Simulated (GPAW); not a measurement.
# LiPb (Pm-3m) in GPAW: convergence with k mesh

Aim: find how far k mesh must go before the results for LiPb settle, at PBE. This setting moves, with any that are tied to it; all else stays.

All numbers are computed with GPAW 26.7.0; they aren't measurements. Logs are shortened: lines on timing, memory, paths and dates and some standing lists are left out, and cuts for length are marked. The log counts tension as positive stress, the text compression.

## 1. The structure

It takes space group Pm-3m (No. 221, cubic). The conventional cell has a = 3.522 Å, b = 3.522 Å, c = 3.522 Å, α = 90.00°, β = 90.00°, γ = 90.00°. Pb (site symmetry m-3m) has 8 Li at 3.05 Å as nearest neighbours. Li (site symmetry m-3m) has 8 Pb at 3.05 Å as nearest neighbours.

## 2. With k mesh 2 × 2 × 2

Contents of run.py:

```python
from ase.dft.bandgap import bandgap
from ase.io import read, write
from ase.units import GPa
from gpaw import GPAW, PW

atoms = read('POSCAR')

calc = GPAW(mode=PW(800),
            xc='PBE',
            kpts={'size': (2, 2, 2), 'gamma': True},
            occupations={'name': 'fermi-dirac', 'width': 0.05},
            nbands=16,
            convergence={'density': 1e-05, 'energy': 1e-05},
            maxiter=100,
            txt='gpaw.txt')
atoms.calc = calc
energy = atoms.get_potential_energy()
forces = atoms.get_forces()
stress = atoms.get_stress()
calc.write('gs.gpw')
write('result.traj', atoms)
print(f'Energy: {energy:.6f} eV')
print('Forces (eV/A):')
print(forces.round(4))
print('Stress (GPa):', (stress / GPa).round(3))
print('Fermi level:', round(calc.get_fermi_level(), 4), 'eV')
print(f'Gap: {bandgap(calc)[0]:.4f} eV, direct: {bandgap(calc, direct=True)[0]:.4f} eV')
```

Contents of POSCAR:

```
LiPb
1.0
    3.5220000000      0.0000000000      0.0000000000
    0.0000000000      3.5220000000      0.0000000000
    0.0000000000      0.0000000000      3.5220000000
Pb Li
1 1
Direct
    0.0000000000      0.0000000000      0.0000000000
    0.5000000000      0.5000000000      0.5000000000
```

Potentials or basis: GPAW PAW data sets (gpaw-data 1.2.1), pw.

On the command line:

```console
$ OMP_NUM_THREADS=1 python run.py
```

gpaw.txt:

```text
__  _  _
 | _ |_)|_||  |
 |__||  | ||/\| - 26.7.0

Input parameters:
  mode=PW(ecut=800.0),
  convergence={'density': 1e-05, 'energy': 1e-05},
  kpts=MonkhorstPack(size=(2, 2, 2), gamma=True),
  maxiter=100,
  nbands=16,
  occupations=Occupations(name='fermi-dirac', width=0.05),
  xc=XC(name='PBE')

Diagonalizing LCAO Hamiltonian
Converting LCAO to pw mode
   .--------.
  /|        |
 * |        |
 | |   Li   |
 | .--------.
 |/        /
 Pb-------*

Atoms  # Å, Bohr magnetons
|   | symbol |        x |        y |        z |    initial magnetic moments |
|---|--------|----------|----------|----------|-----------------------------|
| 0 |     Pb | 0.000000 | 0.000000 | 0.000000 | ( 0.0000,  0.0000,  0.0000) |
| 1 |     Li | 1.761000 | 1.761000 | 1.761000 | ( 0.0000,  0.0000,  0.0000) |

Unit cell  # Å
| periodic |        x |        y |        z |  lengths |    angles |
|----------|----------|----------|----------|----------|-----------|
|      yes | 3.522000 | 0.000000 | 0.000000 | 3.522000 | 90.000000 |
|      yes | 0.000000 | 3.522000 | 0.000000 | 3.522000 | 90.000000 |
|      yes | 0.000000 | 0.000000 | 3.522000 | 3.522000 | 90.000000 |

Number of symmetries: 48
Symmetry operations  # r_c * U_cc + t_c -> r_c
|    | kind |            matrix            |
|----|------|------------------------------|
|  0 |  E   |  1, 0, 0,  0, 1, 0,  0, 0, 1 |
|  1 |  σ   |  1, 0, 0,  0, 1, 0,  0, 0,-1 |
|  2 |  σ   |  1, 0, 0,  0, 0, 1,  0, 1, 0 |
|  3 |  C4  |  1, 0, 0,  0, 0, 1,  0,-1, 0 |
|  4 |  C4  |  1, 0, 0,  0, 0,-1,  0, 1, 0 |
|  5 |  σ   |  1, 0, 0,  0, 0,-1,  0,-1, 0 |
|  6 |  σ   |  1, 0, 0,  0,-1, 0,  0, 0, 1 |
|  7 |  C2  |  1, 0, 0,  0,-1, 0,  0, 0,-1 |
|  8 |  σ   |  0, 1, 0,  1, 0, 0,  0, 0, 1 |
|  9 |  C2  |  0, 1, 0,  1, 0, 0,  0, 0,-1 |
| 10 |  C3  |  0, 1, 0,  0, 0, 1,  1, 0, 0 |
| 11 |  S6  |  0, 1, 0,  0, 0, 1, -1, 0, 0 |
| 12 |  S6  |  0, 1, 0,  0, 0,-1,  1, 0, 0 |
| 13 |  C3  |  0, 1, 0,  0, 0,-1, -1, 0, 0 |
[... 131 lines left out ...]
  Maximum mixing coefficient: 0.75
  Old densities: 10
  SVD Regularization: 0.005
  Good broyden scale: 1.0
  Trust region scale: 1.0
  Backstep threshold: 4.0
  History deletion threshold: 6.0
  Fourier metric: weight=20.0, sigma=0.015

occupation numbers:
  Fermi-Dirac:
    width: 0.0500  # eV

poisson solver:
  ecut: 6400.0  # eV

xc functional:
  name: PBE with 2 nearest neighbor stencil

convergence criteria:
- Maximum integral of absolute [dens]ity change: 1e-05 electrons / valence electron
- Maximum [total energy] change in last 3 cyles: 1e-05 eV / valence electron
- Maximum integral of absolute [eigenst]ate change: 4e-08 eV^2 / valence electron
maximum number of iterations: 100

SCF iterations
|iter     | |      energy | eigst |  dens |
|---------|-|-------------|-------|-------|
|iter:   1| |   -7.893590 | +0.10 |       |
|iter:   2| |   -7.878798 | -2.23 | -1.40 |
|iter:   3| |   -7.802314 | -1.93 | -1.44 |
|iter:   4| |   -7.802093 | -2.85 | -1.90 |
|iter:   5| |   -7.802723 | -3.58 | -2.30 |
|iter:   6| |   -7.802725 | -5.83 | -3.48 |
|iter:   7| |   -7.802726c| -6.45 | -3.94 |
|iter:   8| |   -7.802726c| -7.70c| -4.96 |
|iter:   9| |   -7.802726c| -7.71c| -5.34c|

Converged in 9 steps
Energy contributions relative to reference atoms: (reference = -567477.251184)

Energy contributions:
  Kinetic:           4.141321
  Coulomb:          -5.214154
  Zero:              0.055285
  External:          0.000000
  Xc:               -6.785179
  Entropy:          -0.000000
  Spinorbit:         0.000000
  ----------------------------
  Free energy:      -7.802726
  Extrapolated:     -7.802726

dipole moment: (-14.880221, -14.880221, -14.880221)  # |e|*Ang

Fermi level: 6.839
Eigenvalues  # (at kpt = [0.000, 0.000, 0.000])
| band index |      eig [eV] | occ [0-2] |
|------------|---------------|-----------|
|          0 |       -10.917 |     2.000 |
|          1 |       -10.917 |     2.000 |
|          2 |       -10.667 |     2.000 |
|          3 |       -10.667 |     2.000 |
|          4 |       -10.667 |     2.000 |
|          5 |        -4.616 |     2.000 |
|          6 |         8.105 |     0.000 |
|          7 |         8.105 |     0.000 |
|          8 |         8.105 |     0.000 |
|          9 |        11.414 |     0.000 |
|         10 |        12.340 |     0.000 |
|         11 |        12.340 |     0.000 |
|         12 |        18.637 |     0.000 |
|         13 |        18.637 |     0.000 |
|        ... |               |           |
|         15 |        21.226 |     0.000 |

No gap
No difference between direct/indirect transitions

Forces  # eV/Ang
|        x |        y |        z |
|----------|----------|----------|
| -0.00000 | -0.00000 | -0.00000 |  # Pb   0
| -0.00000 | -0.00000 | -0.00000 |  # Li   1

Stress tensor  # eV/Ang^3
|         x |         y |        z |
|-----------|-----------|----------|
|  0.025379 | -0.000000 | 0.000000 |
| -0.000000 |  0.025379 | 0.000000 |
|  0.000000 |  0.000000 | 0.025379 |

# Writing to gs.gpw (mode='')
```

stdout:

```text
Energy: -7.802726 eV
Forces (eV/A):
[[-0. -0. -0.]
 [-0. -0. -0.]]
Stress (GPa): [ 4.066  4.066  4.066  0.     0.    -0.   ]
Fermi level: 6.839 eV
Gap: 0.0000 eV, direct: 0.0000 eV
```

It took 4.2 s on 1 thread of Arm Neoverse V1, shared host; peak memory 0.14 GiB.

What came out:

```
Free energy            : -7.8027 eV
Pressure               : -4.1 GPa
Band gap on the k mesh : none (metal or under the smearing width)
```

## 3. With k mesh 3 × 3 × 3

run.py: that of step 2 with these lines changed.

```diff
@@ -9,3 +9,3 @@
             xc='PBE',
-            kpts={'size': (2, 2, 2), 'gamma': True},
+            kpts={'size': (3, 3, 3), 'gamma': True},
             occupations={'name': 'fermi-dirac', 'width': 0.05},
```

POSCAR is that of step 2.

Potentials or basis: GPAW PAW data sets (gpaw-data 1.2.1), pw.

On the command line:

```console
$ OMP_NUM_THREADS=1 python run.py
```

Run time: 4.2 s. Hardware: 1 thread of Arm Neoverse V1, shared host; peak memory 0.14 GiB.

Results:

| Property | Result |
| --- | --- |
| Free energy | -5.9181 eV |
| Pressure | 5.6 GPa |
| Band gap on the k mesh | none (metal or under the smearing width) |

## 4. With k mesh 4 × 4 × 4

run.py: that of step 3 with these lines changed.

```diff
@@ -9,3 +9,3 @@
             xc='PBE',
-            kpts={'size': (3, 3, 3), 'gamma': True},
+            kpts={'size': (4, 4, 4), 'gamma': True},
             occupations={'name': 'fermi-dirac', 'width': 0.05},
```

POSCAR is that of step 3.

On the command line:

```console
$ OMP_NUM_THREADS=1 python run.py
```

It took 7.2 s on 1 thread of Arm Neoverse V1, shared host; peak memory 0.15 GiB.

It converged, with:

```yaml
Free_energy: -5.8990 eV
Pressure: 2.0 GPa
Band_gap_on_the_k_mesh: none (metal or under the smearing width)
```

## 5. With k mesh 5 × 5 × 5

run.py: that of step 4 with these lines changed.

```diff
@@ -9,3 +9,3 @@
             xc='PBE',
-            kpts={'size': (4, 4, 4), 'gamma': True},
+            kpts={'size': (5, 5, 5), 'gamma': True},
             occupations={'name': 'fermi-dirac', 'width': 0.05},
```

POSCAR is that of step 4.

On the command line:

```console
$ OMP_NUM_THREADS=1 python run.py
```

It took 7.1 s on 1 thread of Arm Neoverse V1, shared host; peak memory 0.15 GiB.

It converged, with:

| Property | Result |
| --- | --- |
| Free energy | -6.1795 eV |
| Pressure | 1.0 GPa |
| Band gap on the k mesh | none (metal or under the smearing width) |

## 6. With k mesh 6 × 6 × 6

run.py: that of step 5 with these lines changed.

```diff
@@ -9,3 +9,3 @@
             xc='PBE',
-            kpts={'size': (5, 5, 5), 'gamma': True},
+            kpts={'size': (6, 6, 6), 'gamma': True},
             occupations={'name': 'fermi-dirac', 'width': 0.05},
```

POSCAR is that of step 5.

Potentials or basis: GPAW PAW data sets (gpaw-data 1.2.1), pw.

On the command line:

```console
$ OMP_NUM_THREADS=1 python run.py
```

Wall time 13 s (1 thread of Arm Neoverse V1, shared host); peak memory 0.16 GiB.

Results (log left out):

| Item | Value |
| --- | --- |
| Free energy | -6.3073 eV |
| Pressure | 1.1 GPa |
| Band gap on the k mesh | none (metal or under the smearing width) |

## 7. With k mesh 7 × 7 × 7

run.py: that of step 6 with these lines changed.

```diff
@@ -9,3 +9,3 @@
             xc='PBE',
-            kpts={'size': (6, 6, 6), 'gamma': True},
+            kpts={'size': (7, 7, 7), 'gamma': True},
             occupations={'name': 'fermi-dirac', 'width': 0.05},
```

POSCAR is that of step 6.

On the command line:

```console
$ OMP_NUM_THREADS=1 python run.py
```

Run time: 13 s. Hardware: 1 thread of Arm Neoverse V1, shared host; peak memory 0.16 GiB.

It converged, with:

- Free energy: -6.3106 eV
- Pressure: 1.4 GPa
- Band gap on the k mesh: none (metal or under the smearing width)

## 8. With k mesh 8 × 8 × 8

run.py: that of step 7 with these lines changed.

```diff
@@ -9,3 +9,3 @@
             xc='PBE',
-            kpts={'size': (7, 7, 7), 'gamma': True},
+            kpts={'size': (8, 8, 8), 'gamma': True},
             occupations={'name': 'fermi-dirac', 'width': 0.05},
```

POSCAR is that of step 7.

On the command line:

```console
$ OMP_NUM_THREADS=1 python run.py
```

Wall time 21 s (1 thread of Arm Neoverse V1, shared host); peak memory 0.17 GiB.

Results (log left out):

| Quantity | Value |
| --- | --- |
| Free energy | -6.2553 eV |
| Pressure | 1.4 GPa |
| Band gap on the k mesh | none (metal or under the smearing width) |

## 9. With k mesh 10 × 10 × 10

run.py: that of step 8 with these lines changed.

```diff
@@ -9,3 +9,3 @@
             xc='PBE',
-            kpts={'size': (8, 8, 8), 'gamma': True},
+            kpts={'size': (10, 10, 10), 'gamma': True},
             occupations={'name': 'fermi-dirac', 'width': 0.05},
```

POSCAR is that of step 8.

Potentials or basis: GPAW PAW data sets (gpaw-data 1.2.1), pw.

On the command line:

```console
$ OMP_NUM_THREADS=1 python run.py
```

It took 30 s on 1 thread of Arm Neoverse V1, shared host; peak memory 0.2 GiB.

Results (log left out):

```
Free energy            : -6.2836 eV
Pressure               : 1.3 GPa
Band gap on the k mesh : none (metal or under the smearing width)
```

## 10. The series at a glance

```
      k mesh  energy less the tightest run, at zero smearing (meV/atom)  pressure (GPa)  SCF cycles  CPU time (s)  peak memory (GiB)
   2 × 2 × 2                                                    -760.66           -4.07           9           4.2               0.14
   3 × 3 × 3                                                     193.85            5.57           9           4.2               0.14
   4 × 4 × 4                                                     196.65            2.03           9           7.2               0.15
   5 × 5 × 5                                                      53.59            0.95           9           7.1               0.15
   6 × 6 × 6                                                     -10.96            1.14           9            13               0.16
   7 × 7 × 7                                                     -14.00            1.35           9            13               0.16
   8 × 8 × 8                                                      15.58            1.44           9            21               0.17
10 × 10 × 10                                                       0.00            1.26           9            30                0.2
```

Not settled before the last step: the energy (to 1 meV/atom), the pressure (to 0.1 GPa). Meshes of other sizes hit other points, so gaps and Fermi surfaces needn't settle smoothly. The tightest run that finished is the yardstick and may itself not be fully converged.
